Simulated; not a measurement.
LaI2:

```xyz
3
Lattice="-1.9610 1.9610 6.9850 1.9610 -1.9610 6.9850 1.9610 1.9610 -6.9850" Properties=species:S:1:pos:R:3 pbc="T T T"
La    0.0000    0.0000    0.0000
I     0.0000    0.0000    8.8710
I     0.0000    0.0000    5.0991
```

- Program: an electronic-structure code
- Task: relaxation of cell and atoms
- Functional: LDA
- Potentials or basis: built-in PAW
- Cutoff: 420 eV (not typed: the program's choice for these potentials)
- k mesh: 10 × 10 × 10
- Occupations: fermi-dirac, width 0.05 eV
- Spin: no spin polarisation
- Hubbard terms: La f U = 8 eV

At the start: volume 35.81 Å³/atom.

**Question.** Where does the relaxation end?

**Answer.** It ends after 6 steps and the volume is 34.30 Å³/atom (-4.2 %); space group I4/mmm (No. 139, to 0.05 Å).

The path:
| step | energy change (eV) | largest force (eV/Å) | volume (Å³) |
| --- | --- | --- | --- |
| 1 | 0.0000 | 0.1062 | 107.44 |
| 2 | -0.0170 | 0.0751 | 103.41 |
| 3 | -0.0183 | 0.0211 | 103.22 |
| 4 | -0.0187 | 0.0049 | 103.16 |
| 5 | -0.0188 | 0.0006 | 102.89 |
| 6 | -0.0181 | 0.0006 | 102.89 |

Final structure:
```
La I
1.0
    -1.93634    1.93634    6.86029
     1.93634   -1.93634    6.86029
     1.93634    1.93634   -6.86029
La I
1 2
Direct
  0.00000 0.00000 0.00000
  0.63669 0.63669 0.00000
  0.36331 0.36331 0.00000
```

Caveat: the magnetic or orbital state may not be the lowest; the plane-wave basis is chosen anew once the cell has moved, so the energies of steps on either side of that aren't comparable; an odd number of electrons without spin polarisation forces a metal; a magnetic or distorted state may lie lower; U without spin polarisation on a metal has little footing; the PAW data sets come from PBE, with cores solved anew for the run's functional, which leaves a small shift of forces and pressure.

Run time: the LDA+U cell relaxation behind this (3 atoms in its input) took 99 s of wall time on 2 threads of Arm Neoverse V1, with a peak memory of 0.8 GiB. Command: `dft run input.yaml --threads 2 --pin off --max-ram 5632MiB --backend cpu --events-out ev --progress --plain --runs-dir out`. The host was shared with other jobs. The program was a development build.
